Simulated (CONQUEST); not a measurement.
The system is C.

```
C
1.0
     2.52207    0.00000    0.00000
     0.00000    2.52207    0.00000
     0.00000    0.00000    3.56674
C
4
Direct
  0.00000 0.50000 0.25000
  0.50000 0.00000 0.75000
  0.00000 0.00000 0.50000
  0.50000 0.50000 0.00000
```

This isn't the form of C at room conditions, which is graphite.

Base run:

* Program: CONQUEST 1.3
* Functional: PBE
* Potentials or basis: PseudoDojo NC PBE, DZP, grid cutoff 120 Ha
* k mesh: 8 × 8 × 6
* Occupations: fermi-dirac, width 0.05 eV
* Spin: no spin polarisation

Its results: band gap on the k mesh 4.28 eV; pressure 7.7 GPa.

Problem. After a change of settings the same cell gave: band gap on the k mesh 4.54 eV; pressure 18.5 GPa. Which change was it?
A. k mesh from 8 × 8 × 6 to 10 × 10 × 8
B. potentials or basis from PseudoDojo NC PBE, DZP, grid cutoff 120 Ha to PseudoDojo NC PBE, SZP, grid cutoff 120 Ha
C. potentials or basis from PseudoDojo NC PBE, DZP, grid cutoff 120 Ha to PseudoDojo NC PBE, SZ, grid cutoff 120 Ha
D. potentials or basis from PseudoDojo NC PBE, DZP, grid cutoff 120 Ha to PseudoDojo NC PBE, DZ, grid cutoff 120 Ha

Solution. B.

Caveats: the basis of atomic orbitals isn't converged, which shifts pressures, moduli and gaps; the run breaks the cell's symmetry a little; the box holds several primitive cells, so bands are folded and the points are those of the box's own zone (some runs); the atomic basis is small (some runs); so large a pressure means that the cell lies far from this level's equilibrium, or that cutoff or potentials fall short (some runs).

Time and hardware: 9 timed runs behind this (PBE single point) took 6.6 s to 2.8 min of wall time each (median 55 s), on one thread of various AMD EPYC and Intel Xeon processors. Launch command: `Conquest`. The hosts were shared with other jobs.
